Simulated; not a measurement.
Input file:

```yaml
crystal:
  lattice:
    - [4.899, 0.0, 0.0]
    - [-2.4495, 4.2426584531, 0.0]
    - [0.0, 0.0, 11.034]
  atoms:
    - { symbol: Ga, position: [0.4565, 0.0, 0.3333333333] }
    - { symbol: Ga, position: [0.0, 0.4565, 0.6666666667] }
    - { symbol: Ga, position: [0.5435, 0.5435, 0.0] }
    - { symbol: P, position: [0.4558, 0.0, 0.8333333333] }
    - { symbol: P, position: [0.0, 0.4558, 0.1666666667] }
    - { symbol: P, position: [0.5442, 0.5442, 0.5] }
    - { symbol: O, position: [0.4069, 0.3169, 0.3928] }
    - { symbol: O, position: [0.6831, 0.09, 0.7261333333] }
    - { symbol: O, position: [0.91, 0.5931, 0.0594666667] }
    - { symbol: O, position: [0.3169, 0.4069, 0.6072] }
    - { symbol: O, position: [0.09, 0.6831, 0.2738666667] }
    - { symbol: O, position: [0.5931, 0.91, 0.9405333333] }
    - { symbol: O, position: [0.4087, 0.2714, 0.8723] }
    - { symbol: O, position: [0.7286, 0.1373, 0.2056333333] }
    - { symbol: O, position: [0.8627, 0.5913, 0.5389666667] }
    - { symbol: O, position: [0.2714, 0.4087, 0.1277] }
    - { symbol: O, position: [0.1373, 0.7286, 0.7943666667] }
    - { symbol: O, position: [0.5913, 0.8627, 0.4610333333] }
basis:
  ecutwfc: 420
kpoints:
  mp_grid: { grid: [6, 6, 2] }
hamiltonian:
  xc: pbe
scf:
  occupations: { method: gaussian, width: 0.02 }
output:
  forces: true
  stress: true
  eigenvalues: true
  populations: true
```

Command:
```bash
dft run input.yaml --threads 4 --pin off --max-ram 10240MiB --backend cpu --events-out ev --progress --plain --runs-dir out
```

Method: DFT PBE, scalar-relativistic, plane waves, PAW.

Part of what the program printed, abridged (iterations and final results):

```
SCF iter   1: F=—  HF=-20433.085760 eV  |F-HF|=—  |Δ(HF+E_count)|=         —  Δρ=1.40e-3  dr2=1.98e-3  ethr=1.77e-3  ⟨swp⟩=7.2  Hψ=5635  notcnv=0  defer=36
SCF iter   2: F=—  HF=-20433.089325 eV  |F-HF|=—  |Δ(HF+E_count)|=   3.57e-3  Δρ=6.99e-4  dr2=3.38e-4  ethr=1.57e-6  ⟨swp⟩=3.1  Hψ=2497  notcnv=0  defer=170
SCF iter   3: F=—  HF=-20433.090614 eV  |F-HF|=—  |Δ(HF+E_count)|=   1.29e-3  Δρ=2.68e-4  dr2=7.03e-5  ethr=2.68e-7  ⟨swp⟩=2.0  Hψ=1796  notcnv=0  defer=170
SCF iter   4: F=—  HF=-20433.090750 eV  |F-HF|=—  |Δ(HF+E_count)|=   1.36e-4  Δρ=6.41e-5  dr2=6.34e-6  ethr=5.58e-8  ⟨swp⟩=2.1  Hψ=1777  notcnv=0  defer=170
SCF iter   5: F=—  HF=-20433.090752 eV  |F-HF|=—  |Δ(HF+E_count)|=   2.42e-6  Δρ=2.51e-5  dr2=1.15e-6  ethr=5.03e-9  ⟨swp⟩=2.1  Hψ=1684  notcnv=0  defer=170
SCF iter   6: F=—  HF=-20433.090754 eV  |F-HF|=—  |Δ(HF+E_count)|=   1.82e-6  Δρ=8.63e-6  dr2=1.46e-7  ethr=9.15e-10  ⟨swp⟩=2.4  Hψ=1774  notcnv=0  defer=170
SCF iter   7: F=-20433.090754 eV  HF=-20433.090754 eV  |F-HF|=1.32e-9  |Δ(HF+E_count)|=   1.52e-8  Δρ=3.27e-6  dr2=2.26e-8  ethr=7.94e-11  ⟨swp⟩=13.9  Hψ=5801  notcnv=0
SCF 1 converged in 7 iterations: F = -20433.090754 eV  dr2 = 2.26e-8
SCF converged after 7 iterations
Free energy (F): -20433.090754 eV
Harris-Foulkes:  -20433.090754 eV  (|F-HF|=1.32e-9)
Internal energy: -20433.090754 eV  (E = F + TS)
E sigma→0 (E₀):  -20433.090754 eV
Fermi energy:    5.800945 eV
--- Per-component energies (eV) ---
  E_band       = -615.035761
  E_kinetic    = 2720.240091
  E_local      = -12594.558859  (includes V_loc(G=0)·N_el)
  E_nonlocal   = 1971.640363
  E_hartree    = 5260.354967
  E_xc         = -1278.780550
  E_vxc        = -1489.316627  (∫ρ·V_xc dr)
  E_paw        = -9609.308362  (= ΣΔE_a)
  E_vpaw       = -1743.780826  (= ΣTr[D̂ρ^β])
  E_aug_tail   = 0.029543  (compensation charges beyond the density's cutoff)
  E_ewald      = -6902.707947
  E_smearing   =  0.000000  (= −TS)
--- Forces (eV/Å), atoms counted from 1 ---
  atom   1  Ga    -0.01243105     0.00000000     0.00000000
  atom   2  Ga     0.00621552    -0.01076560     0.00000000
  atom   3  Ga     0.00621552     0.01076560     0.00000000
  atom   4  P      0.49319819     0.00000000     0.00000000
  atom   5  P     -0.24659910     0.42712216     0.00000000
  atom   6  P     -0.24659910    -0.42712216     0.00000000
  atom   7  O     -0.27955798    -0.19359281    -0.54144674
  atom   8  O      0.30743528    -0.14530791    -0.54144674
  atom   9  O     -0.02787730     0.33890072    -0.54144674
  atom  10  O     -0.02787730    -0.33890072     0.54144674
  atom  11  O     -0.27955798     0.19359281     0.54144674
  atom  12  O      0.30743528     0.14530791     0.54144674
  atom  13  O     -0.71031074     0.58943071    -0.01712055
  atom  14  O     -0.15530660    -0.90986250    -0.01712055
  atom  15  O      0.86561734     0.32043179    -0.01712055
  atom  16  O      0.86561734    -0.32043179     0.01712055
  atom  17  O     -0.71031074    -0.58943071     0.01712055
  atom  18  O     -0.15530660     0.90986250     0.01712055
--- Stress (GPa, compression-positive) ---
        8.739801       0.000000       0.000000
        0.000000       8.739801       0.000000
        0.000000       0.000000       8.722303
  P = ⅓ Tr σ = 8.7340 GPa (87.340 kbar)
--- Band table (eV; the first three rows and the last of 14) ---
  k-point 0: bands = ["-17.0952", "-16.8991", "-16.8991", "-14.6660", "-14.6660", "-14.4783", "-14.4201", "-14.4201", "-14.3979", "-14.3708", "-14.3708", "-14.2897", "-9.2956", "-9.2956", "-9.1221", "-9.1085", "-9.1085", "-9.0922", "-9.0922", "-9.0921", "-9.0860", "-9.0828", "-9.0828", "-9.0492", "-9.0337", "-8.9957", "-8.9957", "-5.9442", "-4.8088", "-4.8088", "-2.8452", "-2.8452", "-2.1721", "-2.0213", "-2.0213", "-1.7483", "-1.7483", "-1.7218", "-1.3854", "0.4585", "0.4585", "0.6412", "0.6412", "0.7364", "0.9175", "0.9964", "1.3113", "1.3113", "1.6282", "1.6282", "1.8959", "2.0755", "2.1369", "2.1369", "2.3191", "2.4338", "2.4338", "2.4534", "2.9151", "2.9151", "3.2108", "3.2771", "3.2771 ...
  k-point 1: bands = ["-17.0340", "-17.0340", "-16.8237", "-14.7474", "-14.5306", "-14.5306", "-14.4207", "-14.4066", "-14.4066", "-14.3961", "-14.3213", "-14.3213", "-9.3617", "-9.1449", "-9.1449", "-9.1184", "-9.1184", "-9.0980", "-9.0974", "-9.0895", "-9.0895", "-9.0834", "-9.0834", "-9.0826", "-9.0196", "-9.0196", "-8.9849", "-5.6206", "-5.6206", "-3.9695", "-3.5579", "-2.3472", "-2.3472", "-2.0455", "-1.8788", "-1.8266", "-1.8266", "-1.5140", "-1.5140", "0.2017", "0.4598", "0.7359", "0.7359", "0.8522", "0.8522", "1.2199", "1.2199", "1.3251", "1.6575", "1.6575", "1.9654", "1.9896", "1.9896", "2.0475", "2.3967", "2.3967", "2.4347", "2.5786", "2.5786", "3.1877", "3.2084", "3.2084", "3.2973 ...
  k-point 2: bands = ["-17.0535", "-16.8845", "-16.8754", "-14.6771", "-14.6567", "-14.4918", "-14.4498", "-14.4338", "-14.4113", "-14.4077", "-14.3750", "-14.3068", "-9.3256", "-9.3001", "-9.1575", "-9.1211", "-9.1142", "-9.1088", "-9.0999", "-9.0881", "-9.0850", "-9.0796", "-9.0760", "-9.0556", "-9.0349", "-9.0178", "-8.9992", "-5.7089", "-4.8251", "-4.6165", "-3.0367", "-2.8510", "-2.1181", "-1.9796", "-1.9358", "-1.8556", "-1.7315", "-1.6136", "-1.3709", "0.3379", "0.3967", "0.5090", "0.5777", "0.7596", "0.8787", "1.0208", "1.3233", "1.3599", "1.5885", "1.6468", "1.8162", "1.9242", "2.0156", "2.0639", "2.4012", "2.5247", "2.5598", "2.6049", "2.8819", "2.9267", "3.1933", "3.2671", "3.3143 ...
  k-point 13: bands = ["-16.8468", "-16.8320", "-16.8320", "-14.7447", "-14.6452", "-14.6452", "-14.5054", "-14.5054", "-14.4314", "-14.4096", "-14.4096", "-14.3925", "-9.4027", "-9.3366", "-9.3366", "-9.1302", "-9.1302", "-9.1086", "-9.1041", "-9.1000", "-9.1000", "-9.0852", "-9.0772", "-9.0772", "-9.0397", "-9.0397", "-8.9978", "-4.7001", "-4.7001", "-3.7358", "-3.5882", "-3.0520", "-3.0520", "-1.8444", "-1.7772", "-1.6274", "-1.6274", "-1.2565", "-1.2565", "0.2621", "0.2621", "0.3651", "0.5216", "0.5216", "0.6447", "1.0896", "1.0896", "1.1949", "1.4346", "1.5344", "1.5344", "1.8095", "1.8095", "1.9310", "2.5812", "2.5812", "2.8138", "2.9893", "3.0721", "3.0721", "3.2281", "3.2850", "3.285 ...
--- Löwdin populations: 18 sites ---
  site symbol q [e]
     0     Ga     11.8427
     1     Ga     11.8427
     2     Ga     11.8427
     3      P      2.7586
     4      P      2.7586
     5      P      2.7586
     6      O      6.7353
     7      O      6.7353
     8      O      6.7353
     9      O      6.7353
    10      O      6.7353
    11      O      6.7353
    12      O      6.7329
    13      O      6.7329
    14      O      6.7329
    15      O      6.7329
    16      O      6.7329
    17      O      6.7329
  spilling = 0.011011 (of n_electrons = 126.000000)
```

Self-consistency was reached.

It took 7.6 s on 4 threads of Arm Neoverse V2, on a shared host, peak memory 0.77 GiB.